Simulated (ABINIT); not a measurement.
The system is MnIr.

```xyz
2
Lattice="1.3246 0.7648 4.2399 -1.3246 0.7648 4.2399 0.0000 -1.5295 4.2399" Properties=species:S:1:pos:R:3 pbc="T T T"
Ir    0.0000    0.0000    0.0000
Mn    0.0000    0.0000    6.3598
```

The cell comes from a database or a generator and needn't be the stable form of this composition.

```yaml
Program: ABINIT 10.8.3 (patched build)
Task: relaxation of cell and atoms
Functional: LDA
Potentials_or_basis: JTH PAW LDA v2.0
Cutoff: 707 eV
k_mesh: 7 × 7 × 7
Occupations: fermi-dirac, width 0.05 eV
Spin: collinear spin, ferromagnetic start
Starting_moments: "[0.6, 4.0] μB"
```

At the start: pressure -15.8 GPa; volume 12.88 Å³/atom.

Q: Where does the relaxation end?

A: Over 5 steps the energy falls by 34.1 meV/atom and the volume is 12.23 Å³/atom (-5.1 %); space group R-3m (No. 166, to 0.05 Å); moment 0.81 μB per cell.

Step by step:
| step | energy change (eV) | largest force (eV/Å) | pressure (GPa) | volume (Å³) |
| --- | --- | --- | --- | --- |
| 1 | 0.0000 | 0.0000 | -15.76 | 25.77 |
| 2 | -0.0678 | 0.0000 | -1.26 | 24.55 |
| 3 | -0.0682 | 0.0000 | 0.11 | 24.45 |
| 4 | -0.0682 | 0.0000 | 0.02 | 24.45 |
| 5 | -0.0682 | 0.0000 | 0.00 | 24.45 |

Final structure:
```cif
data_structure
_symmetry_space_group_name_H-M 'P 1'
_symmetry_Int_Tables_number 1
_cell_length_a 4.4268
_cell_length_b 4.4268
_cell_length_c 4.4268
_cell_angle_alpha 34.212
_cell_angle_beta 34.212
_cell_angle_gamma 34.212
_cell_volume 24.45
loop_
_atom_site_label
_atom_site_type_symbol
_atom_site_fract_x
_atom_site_fract_y
_atom_site_fract_z
_atom_site_occupancy
Ir1 Ir 0.00000 0.00000 0.00000 1
Mn1 Mn 0.50000 0.50000 0.50000 1
```

Caveat: the k mesh is coarse (spacing up to 0.40 Å⁻¹), so the values aren't converged; small starting moments can end in a higher magnetic state in this program; the moment fell far below its start of 4 μB, so a state of higher moment may lie lower in energy; the atomic spheres overlap.

Timing: the LDA cell relaxation behind this (2 atoms in its input) took 5.5 min of wall time on 4 MPI ranks of Arm Neoverse V1. Launch command: `mpirun --bind-to none -np 4 abinit run.abi > log 2>&1`. The host was shared with other jobs.
